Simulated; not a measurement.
Runs of the program on LaSe. It takes space group Fm-3m (No. 225, cubic). Conventional cell: a = 6.060 Å, b = 6.060 Å, c = 6.060 Å, α = 90.00°, β = 90.00°, γ = 90.00°. La (site symmetry m-3m) has 6 Se at 3.03 Å as nearest neighbours. Around Se (site symmetry m-3m) lie 6 La at 3.03 Å.

```tsv
task	level	U	cell	cutoff (eV)	points for each segment of the path	hubbard projectors	double counting	gap on the mesh (eV)	pressure (GPa)	relaxed volume (Å³/atom)
relaxation of cell and atoms	RPBE+D4	-	relaxed	420	-	-	-	none	0.0	27.66
relaxation of cell and atoms	PBEsol	-	relaxed	420	-	-	-	-	0.0	27.28
relaxation of cell and atoms	BLYP	-	relaxed	420	-	-	-	-	0.0	30.17
band structure	r2SCAN+U	La f U = 7 eV	as given	500	14	ortho-atomic (the default)	fll (the default)	none	(b)	-
density of states	PBEsol	-	as given	420	-	-	-	none	(a)	-
relaxation of cell and atoms	LDA+U	La f U = 7 eV	relaxed	420	-	ortho-atomic (the default)	fll (the default)	none	0.0	27.27
relaxation of cell and atoms	rPW86-PBE+rVV10	-	relaxed	420	-	-	-	-	0.0	29.12
```

Alike in all rows: potentials or basis built-in PAW; no spin polarisation; k mesh 8 × 8 × 8; smearing fermi-dirac 0.05 eV.

Fill in the values left out.

(a) -1.4; (b) 3.4.

Caveats: the PAW data sets come from PBE, with cores solved anew for the run's functional, which leaves a small shift of forces and pressure; the plane-wave basis is chosen anew once the cell has moved, so the energies of steps on either side of that aren't comparable (some runs); the magnetic or orbital state may not be the lowest (some runs); U without spin polarisation on a metal has little footing (some runs); pairwise dispersion overbinds metals, which lowers pressure and volume (some runs); spin-orbit coupling is left out, which moves the levels of the heavy elements (some runs).

A k mesh can miss the band edges, and the runs leave out spin-orbit coupling on La, Se.

A gap of «none» marks a metal or a gap under the smearing width.

Runs at the PBE level aren't shown here.

Run times: 7 timed runs behind this (inputs of 2 atoms) took 1.9 to 8.2 s of wall time each (median 6.1 s), on 2 threads of Arm Neoverse V1. Of these: RPBE+D4 cell relaxation, 4.2 s; PBEsol cell relaxation, 4.5 s; BLYP cell relaxation, 6.1 s; LDA+U cell relaxation, 7.1 s; r2SCAN+U band structure, 7.3 s. Launch command: `dft run input.yaml --threads 2 --pin off --max-ram 5120MiB --backend cpu --events-out ev --progress --plain --runs-dir out`. The times give a sense of scale, and aren't a controlled comparison. The hosts were shared with other jobs. The program was a development build.
